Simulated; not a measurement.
The system is TlCu2S2 (Thalcusite).

```
CELL_PARAMETERS angstrom
-1.88855 1.88855 6.68955
1.88855 -1.88855 6.68955
1.88855 1.88855 -6.68955
ATOMIC_POSITIONS crystal
Tl 0.00000 0.00000 0.00000
Cu 0.25000 0.75000 0.50000
Cu 0.75000 0.25000 0.50000
S 0.64000 0.64000 0.00000
S 0.36000 0.36000 0.00000
```

Base run:

```yaml
Program: an electronic-structure code
Functional: LDA
Potentials_or_basis: built-in PAW
Cutoff: 420 eV
Density_cutoff: 1680 eV
k_mesh: 10 × 10 × 10
Occupations: fermi-dirac, width 0.05 eV
Spin: no spin polarisation
Hubbard_terms: Cu d U = 8 eV
```

Its results: band gap on the k mesh none (metal or under the smearing width); pressure -5.8 GPa; largest force 0.582 eV/Å.

The run is repeated on the same cell with these changes: hubbard terms from Cu d U = 8 eV to Cu d U = 5 eV. What comes out?

Band gap on the k mesh none (metal or under the smearing width); pressure -6.6 GPa; largest force 0.796 eV/Å.

Caveats: the run has no spin polarisation; U without spin polarisation on a metal has little footing; the PAW data sets come from PBE, with cores solved anew for the run's functional, which leaves a small shift of forces and pressure.

Not every run made on this cell is shown here.

Run times: of two timed runs behind this (LDA+U band structure; inputs of 5 atoms), the shorter took 45 s of wall time and the longer 56 s, on 2 threads of Arm Neoverse N1. Launch command: `dft run input.yaml --threads 2 --pin off --max-ram 5632MiB --backend cpu --events-out ev --progress --plain --runs-dir out`. The hosts were shared, and the program was a development build.
